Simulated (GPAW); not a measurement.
## Mo2SeS3: band structure with PBEsol

The system is Mo2SeS3.

```
Mo Se S
1.0
     3.21728    0.00000    0.00000
    -1.60864    2.78625    0.00000
     0.00000    0.00000   13.09157
Mo Se S
2 1 3
Direct
  0.00000 0.00000 0.25673
  0.33333 0.66667 0.74772
  0.33333 0.66667 0.12667
  0.33333 0.66667 0.37353
  0.00000 0.00000 0.62992
  0.00000 0.00000 0.86545
```

The cell comes from a database or a generator and needn't be the stable form of this composition.

```json
{
  "Program": "GPAW 26.7.0",
  "Task": "band structure",
  "Functional": "PBEsol",
  "Potentials or basis": "PAW data sets generated in the run's folder for this functional",
  "Cutoff": "600 eV",
  "Basis": "pw",
  "k mesh": "7 × 7 × 2",
  "Occupations": "fermi-dirac, width 0.05 eV",
  "Spin": "no spin polarisation",
  "Maxiter": "150",
  "Band path": "GMKGALHA,LM,KH",
  "Band points": "80"
}
```

```yaml
Pressure: -3.2 GPa
Largest_force: 0.156 eV/Å
Band_gap_on_the_k_mesh: 1.05 eV, indirect (least direct gap 1.63 eV)
Band_gap_along_the_path: 0.78 eV, indirect (least direct gap 1.17 eV)
```

Forces on the atoms (eV/Å):
```
Mo   0.000  0.000  0.030
Mo   0.000  0.000  0.010
Se   0.000  0.000  0.122
S    0.000  0.000 -0.156
S    0.000  0.000  0.128
S    0.000  0.000 -0.134
```

Stress tensor (GPa, compression positive):
```
-3.99  0.00  0.00
 0.00 -3.99  0.00
 0.00  0.00 -1.75
```

Levels at the corners of the path, in eV from the valence-band top:
| point | band 22 | band 23 | band 24 | band 25 | band 26 | band 27 | band 28 | band 29 | band 30 | band 31 |
| --- | --- | --- | --- | --- | --- | --- | --- | --- | --- | --- |
| Γ | -1.53 | -1.53 | -1.44 | -0.85 | 0.00 | 1.98 | 1.98 | 2.29 | 2.29 | 2.50 |
| M | -2.27 | -1.78 | -1.33 | -1.07 | -1.05 | 1.39 | 1.78 | 1.89 | 2.20 | 2.88 |
| K | -3.44 | -2.63 | -2.46 | -0.76 | -0.39 | 0.78 | 1.26 | 2.06 | 2.73 | 2.76 |
| Γ | -1.53 | -1.53 | -1.44 | -0.85 | 0.00 | 1.98 | 1.98 | 2.29 | 2.29 | 2.50 |
| A | -2.25 | -1.53 | -1.53 | -0.39 | -0.14 | 1.98 | 1.98 | 2.29 | 2.29 | 2.50 |
| L | -2.31 | -1.78 | -1.32 | -1.07 | -1.05 | 1.39 | 1.78 | 1.92 | 2.19 | 3.07 |
| H | -3.30 | -2.72 | -2.51 | -0.76 | -0.40 | 0.78 | 1.26 | 2.36 | 2.39 | 2.75 |
| A | -2.25 | -1.53 | -1.53 | -0.39 | -0.14 | 1.98 | 1.98 | 2.29 | 2.29 | 2.50 |
| L | -2.31 | -1.78 | -1.32 | -1.07 | -1.05 | 1.39 | 1.78 | 1.92 | 2.19 | 3.07 |
| M | -2.27 | -1.78 | -1.33 | -1.07 | -1.05 | 1.39 | 1.78 | 1.89 | 2.20 | 2.88 |
| K | -3.44 | -2.63 | -2.46 | -0.76 | -0.39 | 0.78 | 1.26 | 2.06 | 2.73 | 2.76 |
| H | -3.30 | -2.72 | -2.51 | -0.76 | -0.40 | 0.78 | 1.26 | 2.36 | 2.39 | 2.75 |

It took 4.3 min on 1 thread of Arm Neoverse V2, with other jobs on the host, peak memory 0.74 GiB.

Caveat: the mesh misses the band edges, which the band path finds closer together; this functional lacks dispersion, which binds the layers, so the pressure and a relaxed spacing across them are unreliable. As with any semilocal functional, this PBEsol gap is likely too small.
